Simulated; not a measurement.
Take a crystal in which Li has been replaced by Na on all its sites, with the cell rescaled by a rough guess (in some cases also distorted within its space group) and nothing relaxed:

```
CELL_PARAMETERS angstrom
2.05451 1.18617 6.53295
-2.05451 1.18617 6.53295
0.00000 -2.37235 6.53295
ATOMIC_POSITIONS crystal
Na 0.50000 0.50000 0.50000
Y 0.00000 0.00000 0.00000
Se 0.75108 0.75108 0.75108
Se 0.24892 0.24892 0.24892
```

Computed with DFT PBEsol, scalar-relativistic, plane waves, PAW.

Plane waves to 420 eV, a k mesh through Γ of 9×9×9 on the computed 4-atom cell and Gaussian smearing (0.02 eV); no spin polarisation.

Q: What pressure does the cell carry?

A: The pressure is -0.2 GPa (positive in compression), so the cell would hardly change its volume.

Q: Is it a metal on this mesh?

A: No: the gap is 1.43 eV, the least direct gap 2.47 eV.

Q: What is its energy against the elements in their standard states?

A: -1.686 eV/atom at this unrelaxed geometry, with the elements in the same functional.

An odd mesh misses points on the zone edge, so a gap read on it can be too wide.

Time and hardware: 4 timed runs behind this took 1.7 to 14 s of wall time each, on 1 to 4 threads (processor not recorded). Of these: PBEsol single point, 14 s on one thread. Launch command of the longest: `dft run input.yaml --threads 1 --pin off --max-ram 1331MiB --backend cpu --events-out ev --progress --plain --runs-dir out`. The program was a development build.
